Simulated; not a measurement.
# CdS: one candidate of a structure search

Where does this trial cell of CdS go when cell and atoms are let free?

Computed with an electronic-structure code (DFT PBE, scalar-relativistic, plane waves, PAW, unless a step's input says otherwise).

1 further run of the same task is left out (it didn't finish).

**Measured values to compare with.**

From a printed reference work, data compilation, for a bulk crystal of CdS at 300 K: lattice constant a 4.1354 ± 0.0008 Å; lattice constant c 6.712 ± 0.0007 Å.

The runs below are set against these values where they give the same quantity.

## (1) Starting point

Symmetry: P6_3mc, No. 186, hexagonal system. The conventional cell has a = 4.135 Å, b = 4.135 Å, c = 6.749 Å, α = 90.00°, β = 90.00°, γ = 120.00°. Cd (site symmetry 3m) has 4 S at 2.51 to 2.60 Å as nearest neighbours. S (site symmetry 3m) is surrounded by 4 Cd at 2.51 to 2.60 Å.

Structure file:

```xyz
4
Lattice="4.1348 0.0000 0.0000 -2.0674 3.5808 0.0000 0.0000 0.0000 6.7490" Properties=species:S:1:pos:R:3 pbc="T T T"
Cd    0.0000    2.3872    0.0000
Cd    2.0674    1.1936    3.3745
S     0.0000    2.3872    2.5984
S     2.0674    1.1936    5.9729
```

The start is a polymorph listed in a database, not an invented cell.

## (2) The guess as it stands, on a coarse mesh

input.yaml reads:

```yaml
crystal:
  lattice:
    - [4.13479904, 0.0, 0.0]
    - [-2.06739952, 3.58084101, 0.0]
    - [0.0, 0.0, 6.74900007]
  atoms:
    - { symbol: Cd, position: [0.33333333, 0.66666667, 0.0] }
    - { symbol: Cd, position: [0.66666667, 0.33333333, 0.5] }
    - { symbol: S, position: [0.33333333, 0.66666667, 0.38499999] }
    - { symbol: S, position: [0.66666667, 0.33333333, 0.88499999] }
basis:
  ecutwfc: 420
kpoints:
  mp_grid: { grid: [6, 6, 4] }
hamiltonian:
  xc: pbe
scf:
  occupations: { method: gaussian, width: 0.1 }
  lower_state_search: "off"
output:
  forces: true
  stress: true
  eigenvalues: true
```

On the command line:

```
$ dft run input.yaml --threads 1 --pin off --max-ram 2560MiB --backend cpu --events-out ev --progress --plain --runs-dir out
```

The log of the run, shortened:

```text
Warning: RAYON_NUM_THREADS=1 ignored (pool sized by the plan → 1); use --threads N
[...]
Pseudopotentials: kind: paw
Pseudopotential: Cd, paw, valence charge 20, recommended cutoff 420 eV (normal), Cd.paw
Pseudopotential: S, paw, valence charge 6, recommended cutoff 420 eV (normal), S.paw
Functional definition: PBE
[...]
Crystal: 4 atoms, lattice volume = 99.926 Å³
Basis set: ecut = 420 eV, 1967 PW (Γ), exchange–correlation on 60×60×96 points (8 copies of the dense FFT grid, shifted against one another)
Bands: 32, of which v1, the nominal top of the filled ones, is band 26 counted from 1 (25 counted from 0)
Symmetry: 12 space group operations
Space group: P63mc (ITA 186), of the structure as read, at distance tolerance 4.6e-5 Å
k-points: 21 of 144 (time reversal used)
[...]
SCF iter   1: F=—  HF=-18315.610642 eV  |F-HF|=—  |Δ(HF+E_count)|=         —  Δρ=5.96e-4  dr2=3.78e-4  ethr=1.77e-3  ⟨swp⟩=5.6  Hψ=2596  notcnv=0
[...]
SCF iter   6: F=-18315.612253 eV  HF=-18315.612253 eV  |F-HF|=2.83e-9  |Δ(HF+E_count)|=   1.30e-7  Δρ=1.98e-6  dr2=4.59e-9  ethr=1.55e-10  ⟨swp⟩=4.2  Hψ=2596  notcnv=0
[...]
SCF converged after 6 iterations
Free energy (F): -18315.612253 eV
[...]
E sigma→0 (E₀):  -18315.612253 eV
Fermi energy:    7.421355 eV
[...]
--- Forces (eV/Å), atoms counted from 1 ---
  atom   1  Cd     0.00000000     0.00000000     0.26127460
  atom   2  Cd    -0.00000000    -0.00000000     0.26127460
  atom   3  S      0.00000000     0.00000000    -0.26127152
  atom   4  S     -0.00000000    -0.00000000    -0.26127152
[...]
--- Stress (GPa, compression-positive) ---
        3.281592      -0.000000      -0.000000
        0.000000       3.281592       0.000000
       -0.000000       0.000000       1.027426
  P = ⅓ Tr σ = 2.5302 GPa (25.302 kbar)
--- Band table (eV; the first three rows and the last of 21) ---
[...]
```

It took 19 s on 1 thread of Intel Xeon at 2.50GHz (Skylake/Cascade Lake), shared host; peak memory 0.35 GiB.

The probe gives pressure 2.5 GPa, largest force 0.26 eV/Å, gap on this mesh 1.23 eV. The coarse relaxation is skipped.

## (3) Full relaxation

input.yaml: that of step 2 with these lines changed.

```diff
@@ -13,3 +13,3 @@
 kpoints:
-  mp_grid: { grid: [6, 6, 4] }
+  mp_grid: { grid: [12, 12, 4] }
 hamiltonian:
@@ -17,4 +17,3 @@
 scf:
-  occupations: { method: gaussian, width: 0.1 }
-  lower_state_search: "off"
+  occupations: { method: gaussian, width: 0.02 }
 output:
@@ -23 +22,10 @@
   eigenvalues: true
+  write_density: true
+  write_potential: true
+  elf: true
+  volumetric_format: npy
+relax:
+  adjacent_minimum: "off"
+  f_tol: 0.01
+  max_steps: 80
+  cell: { stress_tol: 0.05 }
```

On the command line:

```
$ dft run input.yaml --threads 1 --pin off --max-ram 2560MiB --backend cpu --events-out ev --progress --plain --runs-dir out
```

The log of the run:

```text
Warning: RAYON_NUM_THREADS=1 ignored (pool sized by the plan → 1); use --threads N
Engine: dft, x86_64-unknown-linux-gnu
Pseudopotentials: kind: paw
Pseudopotential: Cd, paw, valence charge 20, recommended cutoff 420 eV (normal), Cd.paw
Pseudopotential: S, paw, valence charge 6, recommended cutoff 420 eV (normal), S.paw
Functional definition: PBE
  parameter kappa = 0.804
  parameter beta = 0.06672455060314922
  exchange = pbe_x(kappa = kappa, mu = beta*pi^2/3)
  correlation = pbe_c(beta = beta)
Crystal: 4 atoms, lattice volume = 99.926 Å³
Basis set: ecut = 420 eV, 1967 PW (Γ), exchange–correlation on 60×60×96 points (8 copies of the dense FFT grid, shifted against one another)
Bands: 32, of which v1, the nominal top of the filled ones, is band 26 counted from 1 (25 counted from 0)
Symmetry: 12 space group operations
Space group: P63mc (ITA 186), of the structure as read, at distance tolerance 4.6e-5 Å
k-points: 57 of 576 (time reversal used)
Non-local potential: Cd, projectors of the file, l = 0: 3, l = 1: 2, l = 2: 2, l = 3: 1
Non-local potential: S, projectors of the file, l = 0: 2, l = 1: 2, l = 2: 2
PAW form: soft (Blöchl's): semilocal exchange-correlation on the pseudo side does not see the compensation charge
PAW one-centre angular grid: Cd, 590 points (default); XC on 64 Gauss nodes
PAW one-centre angular grid: S, 110 points (default); XC on 64 Gauss nodes
Initial density: superposition of atomic densities (neutral atoms: chi_scale 0, normalization atom), corrected by the library's trained network
Initial wavefunctions: pseudopotential atomic-orbital guess
Functional: x = pbe(κ = 0.804, μ = 0.2195149727645171), c = pbe(β = 0.06672455060314922)
SCF iter   1: F=—  HF=-18315.613100 eV  |F-HF|=—  |Δ(HF+E_count)|=         —  Δρ=6.20e-4  dr2=4.41e-4  ethr=1.77e-3  ⟨swp⟩=6.4  Hψ=7575  notcnv=0
preconditioner: auto → Resta (q_TF=auto, 2.447 Å⁻¹)  ε∞=4.7  [insulator: Δε(μ)=1.220 eV  Ē_g=11.650 eV  σ=0.020 eV  W_gap=1.00  n_scr=22 (ndim 8)  ℏωp=22.3 eV  f_vac=0.129  D(μ)=0.00/eV (n_scr^D=0)  ε∞_Penn≈4.7]
SCF iter   2: F=—  HF=-18315.614686 eV  |F-HF|=—  |Δ(HF+E_count)|=   1.59e-3  Δρ=3.14e-4  dr2=1.16e-4  ethr=8.47e-7  ⟨swp⟩=2.8  Hψ=3931  notcnv=0  defer=18
SCF iter   3: F=—  HF=-18315.614752 eV  |F-HF|=—  |Δ(HF+E_count)|=   6.58e-5  Δρ=1.10e-4  dr2=9.28e-6  ethr=2.22e-7  ⟨swp⟩=2.0  Hψ=2751  notcnv=0  defer=18
SCF iter   4: F=—  HF=-18315.614689 eV  |F-HF|=—  |Δ(HF+E_count)|=   6.27e-5  Δρ=4.60e-5  dr2=1.83e-6  ethr=1.79e-8  ⟨swp⟩=2.1  Hψ=2752  notcnv=0  defer=18
SCF iter   5: F=—  HF=-18315.614693 eV  |F-HF|=—  |Δ(HF+E_count)|=   3.43e-6  Δρ=9.93e-6  dr2=1.20e-7  ethr=3.52e-9  ⟨swp⟩=2.0  Hψ=2752  notcnv=0  defer=18
SCF iter   6: F=-18315.614693 eV  HF=-18315.614693 eV  |F-HF|=8.55e-9  |Δ(HF+E_count)|=   1.45e-7  Δρ=3.54e-6  dr2=1.78e-8  ethr=1.92e-10  ⟨swp⟩=11.1  Hψ=11758  notcnv=0
SCF 1 converged in 6 iterations: F = -18315.614693 eV  dr2 = 1.78e-8
relax step   1: F+E_penalty+E_count = -18315.61469299 eV  Δ(F+E_penalty+E_count) = +0.000e0 eV  max|allowed force component| = 2.601e-1 eV/Å  Δτ_max = 0.0000 Å  P = +2.526 GPa  Ω = 99.926 Å³  (6 SCF iters, dr2 threshold 1.00e-7 eV, accepted)
Crystal: 4 atoms, lattice volume = 104.064 Å³
Basis set: ecut = 420 eV, 1985 PW (Γ), exchange–correlation on 60×60×96 points (8 copies of the dense FFT grid, shifted against one another)
Initial density: handed on by an earlier stage of this run
Initial wavefunctions: those handed on with the density
iter 1 solved again at ethr=4.81e-6 eV; its pass at ethr=3.10e-3 eV (dr2=2.50e-3 eV) is discarded
SCF iter   1: F=—  HF=-18315.658806 eV  |F-HF|=—  |Δ(HF+E_count)|=         —  Δρ=1.49e-3  dr2=2.61e-3  ethr=4.81e-6  ⟨swp⟩=2.4  Hψ=9893  notcnv=0
preconditioner: auto → Resta (q_TF=auto, 2.430 Å⁻¹)  ε∞=4.6  [insulator: Δε(μ)=1.122 eV  Ē_g=11.481 eV  σ=0.020 eV  W_gap=1.00  n_scr=22 (ndim 8)  ℏωp=21.8 eV  f_vac=0.144  D(μ)=0.00/eV (n_scr^D=0)  ε∞_Penn≈4.6]
SCF iter   2: F=—  HF=-18315.658248 eV  |F-HF|=—  |Δ(HF+E_count)|=   5.58e-4  Δρ=7.17e-4  dr2=6.52e-4  ethr=4.81e-6  ⟨swp⟩=2.2  Hψ=2234  notcnv=0
SCF iter   3: F=—  HF=-18315.658216 eV  |F-HF|=—  |Δ(HF+E_count)|=   3.24e-5  Δρ=2.40e-4  dr2=8.28e-5  ethr=1.25e-6  ⟨swp⟩=2.4  Hψ=2418  notcnv=0
SCF iter   4: F=—  HF=-18315.658150 eV  |F-HF|=—  |Δ(HF+E_count)|=   6.54e-5  Δρ=1.03e-4  dr2=1.30e-5  ethr=1.59e-7  ⟨swp⟩=2.0  Hψ=2738  notcnv=0
SCF iter   5: F=—  HF=-18315.658161 eV  |F-HF|=—  |Δ(HF+E_count)|=   1.01e-5  Δρ=3.10e-5  dr2=1.05e-6  ethr=2.50e-8  ⟨swp⟩=2.0  Hψ=2751  notcnv=0
SCF iter   6: F=-18315.658164 eV  HF=-18315.658164 eV  |F-HF|=2.22e-7  |Δ(HF+E_count)|=   3.38e-6  Δρ=6.75e-6  dr2=6.67e-8  ethr=7.69e-10  ⟨swp⟩=11.0  Hψ=13099  notcnv=0
SCF 2 converged in 6 iterations: F = -18315.658164 eV  dr2 = 6.67e-8
relax step   2: F+E_penalty+E_count = -18315.65816416 eV  Δ(F+E_penalty+E_count) = -4.347e-2 eV  max|allowed force component| = 1.120e-1 eV/Å  Δτ_max = 0.0120 Å  P = +0.064 GPa  Ω = 104.064 Å³  energy of the carried Pulay correction = -9.182e-4 eV  (6 SCF iters, dr2 threshold 4.00e-7 eV, accepted)
Crystal: 4 atoms, lattice volume = 104.277 Å³
iter 1 solved again at ethr=6.34e-7 eV; its pass at ethr=3.10e-3 eV (dr2=3.30e-4 eV) is discarded
SCF iter   1: F=—  HF=-18315.661268 eV  |F-HF|=—  |Δ(HF+E_count)|=         —  Δρ=8.02e-4  dr2=3.77e-4  ethr=6.34e-7  ⟨swp⟩=2.5  Hψ=8580  notcnv=0
preconditioner: auto → Resta (q_TF=auto, 2.430 Å⁻¹)  ε∞=4.6  [insulator: Δε(μ)=1.116 eV  Ē_g=11.471 eV  σ=0.020 eV  W_gap=1.00  n_scr=22 (ndim 8)  ℏωp=21.8 eV  f_vac=0.141  D(μ)=0.00/eV (n_scr^D=0)  ε∞_Penn≈4.6]
SCF iter   2: F=—  HF=-18315.661125 eV  |F-HF|=—  |Δ(HF+E_count)|=   1.43e-4  Δρ=4.15e-4  dr2=9.71e-5  ethr=6.34e-7  ⟨swp⟩=2.5  Hψ=2682  notcnv=0
SCF iter   3: F=—  HF=-18315.661118 eV  |F-HF|=—  |Δ(HF+E_count)|=   7.05e-6  Δρ=6.60e-5  dr2=5.64e-6  ethr=1.87e-7  ⟨swp⟩=2.1  Hψ=2477  notcnv=0
SCF iter   4: F=—  HF=-18315.661120 eV  |F-HF|=—  |Δ(HF+E_count)|=   1.80e-6  Δρ=2.63e-5  dr2=6.68e-7  ethr=1.09e-8  ⟨swp⟩=2.4  Hψ=2768  notcnv=0
SCF iter   5: F=-18315.661120 eV  HF=-18315.661120 eV  |F-HF|=6.21e-8  |Δ(HF+E_count)|=   1.60e-7  Δρ=1.01e-5  dr2=9.65e-8  ethr=7.69e-10  ⟨swp⟩=9.0  Hψ=11827  notcnv=0
SCF 3 converged in 5 iterations: F = -18315.661120 eV  dr2 = 9.65e-8
relax step   3: F+E_penalty+E_count = -18315.66111975 eV  Δ(F+E_penalty+E_count) = -2.956e-3 eV  max|allowed force component| = 3.780e-2 eV/Å  Δτ_max = 0.0103 Å  P = -0.059 GPa  Ω = 104.277 Å³  energy of the carried Pulay correction = -9.641e-4 eV  (5 SCF iters, dr2 threshold 4.00e-7 eV, accepted)
Crystal: 4 atoms, lattice volume = 104.165 Å³
iter 1 solved again at ethr=2.02e-7 eV; its pass at ethr=3.10e-3 eV (dr2=1.05e-4 eV) is discarded
SCF iter   1: F=—  HF=-18315.661619 eV  |F-HF|=—  |Δ(HF+E_count)|=         —  Δρ=4.48e-4  dr2=1.13e-4  ethr=2.02e-7  ⟨swp⟩=2.5  Hψ=8692  notcnv=0
preconditioner: auto → Resta (q_TF=auto, 2.430 Å⁻¹)  ε∞=4.6  [insulator: Δε(μ)=1.113 eV  Ē_g=11.475 eV  σ=0.020 eV  W_gap=1.00  n_scr=22 (ndim 8)  ℏωp=21.8 eV  f_vac=0.139  D(μ)=0.00/eV (n_scr^D=0)  ε∞_Penn≈4.6]
SCF iter   2: F=—  HF=-18315.661605 eV  |F-HF|=—  |Δ(HF+E_count)|=   1.37e-5  Δρ=2.34e-4  dr2=3.08e-5  ethr=2.02e-7  ⟨swp⟩=2.1  Hψ=2619  notcnv=0
SCF iter   3: F=—  HF=-18315.661560 eV  |F-HF|=—  |Δ(HF+E_count)|=   4.48e-5  Δρ=3.47e-5  dr2=1.82e-6  ethr=5.93e-8  ⟨swp⟩=2.3  Hψ=2676  notcnv=0
SCF iter   4: F=-18315.661561 eV  HF=-18315.661561 eV  |F-HF|=9.90e-8  |Δ(HF+E_count)|=   6.70e-7  Δρ=8.10e-6  dr2=7.98e-8  ethr=1.72e-10  ⟨swp⟩=6.0  Hψ=11142  notcnv=0
SCF 4 converged in 4 iterations: F = -18315.661561 eV  dr2 = 7.98e-8
relax step   4: F+E_penalty+E_count = -18315.66156119 eV  Δ(F+E_penalty+E_count) = -4.414e-4 eV  max|allowed force component| = 7.764e-4 eV/Å  Δτ_max = 0.0057 Å  P = -0.005 GPa  Ω = 104.165 Å³  energy of the carried Pulay correction = -9.399e-4 eV  (4 SCF iters, dr2 threshold 8.93e-8 eV, accepted)
Initial wavefunctions: pseudopotential atomic-orbital guess (no wavefunctions were taken with the density)
iter 1 solved again at ethr=1.12e-7 eV; its pass at ethr=3.10e-3 eV (dr2=5.80e-5 eV) is discarded
SCF iter   1: F=—  HF=-18315.662498 eV  |F-HF|=—  |Δ(HF+E_count)|=         —  Δρ=8.44e-5  dr2=1.37e-6  ethr=1.12e-7  ⟨swp⟩=3.0  Hψ=12445  notcnv=0
preconditioner: auto → Resta (q_TF=auto, 2.430 Å⁻¹)  ε∞=4.6  [insulator: Δε(μ)=1.112 eV  Ē_g=11.475 eV  σ=0.020 eV  W_gap=1.00  n_scr=22 (ndim 8)  ℏωp=21.8 eV  f_vac=0.139  D(μ)=0.00/eV (n_scr^D=0)  ε∞_Penn≈4.6]
SCF iter   2: F=—  HF=-18315.662442 eV  |F-HF|=—  |Δ(HF+E_count)|=   5.61e-5  Δρ=3.90e-5  dr2=3.65e-7  ethr=2.64e-9  ⟨swp⟩=2.0  Hψ=3083  notcnv=0
SCF iter   3: F=—  HF=-18315.662443 eV  |F-HF|=—  |Δ(HF+E_count)|=   5.24e-7  Δρ=1.09e-5  dr2=3.50e-8  ethr=7.02e-10  ⟨swp⟩=2.9  Hψ=2859  notcnv=0
SCF iter   4: F=—  HF=-18315.662443 eV  |F-HF|=—  |Δ(HF+E_count)|=   4.75e-8  Δρ=1.34e-6  dr2=2.89e-9  ethr=6.74e-11  ⟨swp⟩=2.3  Hψ=2870  notcnv=0
SCF iter   5: F=—  HF=-18315.662443 eV  |F-HF|=—  |Δ(HF+E_count)|=   5.07e-9  Δρ=3.60e-7  dr2=2.36e-10  ethr=5.56e-12  ⟨swp⟩=2.2  Hψ=2622  notcnv=0
SCF iter   6: F=-18315.662443 eV  HF=-18315.662443 eV  |F-HF|=3.64e-12  |Δ(HF+E_count)|=  4.69e-10  Δρ=1.27e-7  dr2=1.44e-11  ethr=1.00e-12  ⟨swp⟩=6.0  Hψ=7836  notcnv=0
SCF 5 converged in 6 iterations: F = -18315.662443 eV  dr2 = 1.44e-11
relax step   5: F+E_penalty+E_count = -18315.66244263 eV  Δ(F+E_penalty+E_count) = -8.814e-4 eV  max|allowed force component| = 7.991e-4 eV/Å  Δτ_max = 0.0000 Å  P = -0.010 GPa  Ω = 104.165 Å³  stress off target by 1.27e-2 GPa  SCF on the basis re-selected at this cell (its energy is not comparable with the rows above)  (6 SCF iters)
basis re-selected at this cell: Δ(F+E_penalty+E_count) = -8.814e-4 eV, ΔP = -0.005 GPa vs the last step (what re-selecting the basis moved, of the pressure what is left beyond the Pulay correction that the steps carried, after the strain that the cell walked since its last selection, with what the two solves' SCF thresholds leave and, on support functions, any second-order correction that the steps lacked; it is no measure of the basis error at this ecutwfc). This SCF's stress stands 1.27e-2 GPa from its target on what of the cell is left free (relax.cell.stress_tol is 5.00e-2 GPa) and its largest allowed force component is 7.99e-4 eV/Å (relax.f_tol is 1.00e-2 eV/Å): within both
SCF converged after 6 iterations
Free energy (F): -18315.662443 eV
Harris-Foulkes:  -18315.662443 eV  (|F-HF|=3.64e-12)
Internal energy: -18315.662443 eV  (E = F + TS)
E sigma→0 (E₀):  -18315.662443 eV
Fermi energy:    6.797721 eV
--- Per-component energies (eV) ---
  E_band       = -1041.667825
  E_kinetic    = 1221.710049
  E_local      = -8178.023553  (includes V_loc(G=0)·N_el)
  E_nonlocal   = 124.440560
  E_hartree    = 3749.123375
  E_xc         = -546.792268
  E_vxc        = -616.857426  (∫ρ·V_xc dr)
  E_paw        = -9367.863674  (= ΣΔE_a)
  E_vpaw       = -1091.183921  (= ΣTr[D̂ρ^β])
  E_aug_tail   = 0.000030  (compensation charges beyond the density's cutoff)
  E_ewald      = -5318.256961
  E_smearing   = -0.000000  (= −TS)
  E_closure    = 0.000000  (closes the sum)
  Σ components = -18315.662443   (vs F -18315.662443, Δ=0.00e0)
--- Forces (eV/Å), atoms counted from 1 ---
  atom   1  Cd    -0.00000000    -0.00000000     0.00079891
  atom   2  Cd     0.00000000     0.00000000     0.00079891
  atom   3  S      0.00000000    -0.00000000    -0.00079922
  atom   4  S      0.00000000     0.00000000    -0.00079922
  max |Σ_I F_I| component: 6.26e-7 eV/Å
--- Stress (GPa, compression-positive) ---
       -0.012658       0.000000       0.000000
        0.000000      -0.012658       0.000000
        0.000000       0.000000      -0.005433
  P = ⅓ Tr σ = -0.0102 GPa (-0.102 kbar)
--- Band table (eV; the first three rows and the last of 57) ---
  k-point 0: bands = ["-94.9698", "-94.9698", "-56.0418", "-56.0416", "-56.0416", "-56.0415", "-56.0415", "-56.0413", "-5.8416", "-5.4523", "-1.2992", "-1.2942", "-1.2942", "-1.2198", "-1.2198", "-0.9292", "-0.9292", "-0.8495", "-0.8495", "-0.5412", "2.1492", "5.5488", "5.5488", "6.2040", "6.2414", "6.2414", "7.3538", "8.9752", "12.7093", "12.7093", "13.0031", "13.7621"]
  k-point 1: bands = ["-94.9698", "-94.9698", "-56.0417", "-56.0416", "-56.0416", "-56.0416", "-56.0416", "-56.0413", "-5.7833", "-5.5072", "-1.2862", "-1.2862", "-1.2541", "-1.2336", "-1.2336", "-0.9150", "-0.9150", "-0.8587", "-0.8587", "-0.7656", "2.6952", "5.2359", "5.6448", "5.6448", "6.1340", "6.1340", "8.2303", "9.0421", "12.5223", "12.7781", "12.7781", "13.1898"]
  k-point 2: bands = ["-94.9698", "-94.9698", "-56.0416", "-56.0416", "-56.0416", "-56.0416", "-56.0415", "-56.0415", "-5.6435", "-5.6435", "-1.2627", "-1.2627", "-1.2627", "-1.2627", "-1.0843", "-1.0843", "-0.8844", "-0.8844", "-0.8844", "-0.8844", "3.8852", "3.8852", "5.8837", "5.8837", "5.8837", "5.8837", "8.9958", "8.9958", "12.3557", "12.3557", "13.0473", "13.0473"]
  k-point 56: bands = ["-94.9698", "-94.9698", "-56.0419", "-56.0419", "-56.0418", "-56.0418", "-56.0414", "-56.0414", "-5.3619", "-5.3619", "-1.1297", "-1.1297", "-1.1163", "-1.1163", "-0.9207", "-0.9207", "-0.9140", "-0.9140", "-0.4050", "-0.4050", "2.4463", "2.4463", "4.0037", "4.0037", "5.2173", "5.2173", "10.5461", "10.5461", "12.3447", "12.3447", "12.6152", "12.6152"]
--- Relaxed structure (4 steps of the walk, 4 accepted, 1 SCFs on fresh bases) ---
  F+E_penalty+E_count = -18315.66244263 eV   max|allowed force component| = 7.991e-4 eV/Å   (the final SCF, on the basis selected at the relaxed cell)
  cell:  # Å, volume = 104.1646 Å³
    - [4.197116799424937, -2.3062203397422832e-18, -9.152378967567107e-34]
    - [-2.0985583997124686, 3.634809770952432, 6.55773765652743e-34]
    - [-1.493891376087524e-33, 3.73472844021881e-34, 6.827902404160996]
  atoms:
    - { symbol: Cd, position: [0.3333333333333333, 0.6666666666666666, 0.004159790724702574] }
    - { symbol: Cd, position: [0.6666666666666666, 0.3333333333333333, 0.5041597907247025] }
    - { symbol: S, position: [0.3333333333333333, 0.6666666666666666, 0.38084019927529744] }
    - { symbol: S, position: [0.6666666666666666, 0.3333333333333333, 0.8808401992752972] }
```

Run time: 3.5 min. Hardware: 1 thread of Intel Xeon at 2.50GHz (Skylake/Cascade Lake), shared host; peak memory 0.46 GiB.

Relaxation path:

| step | energy from step 1 (eV/cell) | largest force component (eV/Å) | pressure (GPa) | volume (Å³) |
| --- | --- | --- | --- | --- |
| 1 | 0.0000 | 0.2601 | 2.53 | 99.93 |
| 2 | -0.0435 | 0.1120 | 0.06 | 104.06 |
| 3 | -0.0464 | 0.0378 | -0.06 | 104.28 |
| 4 | -0.0469 | 0.0008 | -0.01 | 104.16 |
| 5 | -0.0478 | 0.0008 | -0.01 | 104.16 |

Step 1 is the start. Step 5 repeats the geometry before it on a plane-wave basis chosen anew for that cell, so its energy need not be comparable with the rows above.

|  | before | after | change |
| --- | --- | --- | --- |
| a (Å) | 4.135 | 4.197 | +1.5 % |
| b (Å) | 4.135 | 4.197 | +1.5 % |
| c (Å) | 6.749 | 6.828 | +1.2 % |
| volume (Å³/atom) | 24.98 | 26.04 | +4.2 % |
| shortest distance (Å) | 2.510 | 2.565 | +2.2 % |
| space group (0.01 Å) | P6_3mc | P6_3mc | same |

The run keeps the 12 symmetry operations of the start, so it could not have lowered the symmetry.

Density in a lattice plane of the grid's cell (edges 4.20 and 6.83 Å, at 0.333 of the third edge), which holds Cd and S.

Ten even steps from ' ' (0.02 e/Å³) to '@' (23.47 e/Å³):
```
                            
                            
                            
                            
                            
                            
                            
                  ....      
              ..--****::    
              ..++@@@@--    
                --++++::    
                  ....      
                            
                            
                            
                            
                            
                            
                            
                            
```
Columns run along the first of these edges and rows up along the second, over one cell in 14 and 20 even steps from the bottom left corner. Atoms in the plane (fractional): Cd at (0.67, 0.50), S at (0.67, 0.88).

ELF in the same plane.

Values, 12 rows by 8 columns:
```
0.37 0.13 0.15 0.61 0.85 0.19 0.50 0.85
0.45 0.09 0.14 0.65 0.82 0.37 0.58 0.82
0.24 0.03 0.06 0.40 0.75 0.87 0.84 0.66
0.07 0.02 0.03 0.11 0.18 0.19 0.18 0.17
0.12 0.12 0.12 0.14 0.32 0.53 0.48 0.24
0.19 0.45 0.38 0.15 0.44 0.85 0.71 0.31
0.36 0.67 0.63 0.22 0.27 0.50 0.45 0.19
0.45 0.64 0.62 0.31 0.14 0.20 0.18 0.15
0.24 0.41 0.37 0.17 0.06 0.05 0.05 0.08
0.07 0.12 0.11 0.05 0.03 0.04 0.03 0.03
0.12 0.16 0.15 0.13 0.33 0.51 0.48 0.24
0.18 0.16 0.15 0.32 0.79 0.82 0.83 0.69
```
Columns run along the first of these edges and rows up along the second, over one cell in 8 and 12 even steps from the bottom left corner. Atoms in the plane (fractional): Cd at (0.67, 0.50), S at (0.67, 0.88).

Both are smooth fields of the valence electrons: close to the nuclei they are not physical.

Maxima of ELF outside the ion cores: 0.89 in the shell around S, 0.8 Å from S.

## (4) Results

| quantity | value |
| --- | --- |
| symmetry at the end (tolerance 0.02 Å) | space group P6_3mc (No. 186) |
| conventional cell | a = 4.197 Å, b = 4.197 Å, c = 6.828 Å, α = 90.00°, β = 90.00°, γ = 120.00° |
| volume | 26.04 Å³/atom |
| energy over the elements | -0.66 eV/atom |
| gap on the mesh | 1.11 eV |

In words: The space group P6_3mc (No. 186) is kept, and the volume per atom grows by 4.2 % from the first guess. A negative formation energy is needed for stability but isn't enough; other structures and compounds were not set against it here. No finished test with a distortion of lower symmetry is shown, so the end may be a saddle point. Against the measured lattice constant a of CdS, 4.1354 Å (300 K; a printed reference work, data compilation), the calculated 4.197 Å is off by +1.5 %. That is the cell relaxed with PBE. Against the measured lattice constant c of CdS, 6.712 Å (300 K; a printed reference work, data compilation), the calculated 6.828 Å is off by +1.7 %. The calculation is for a static lattice.
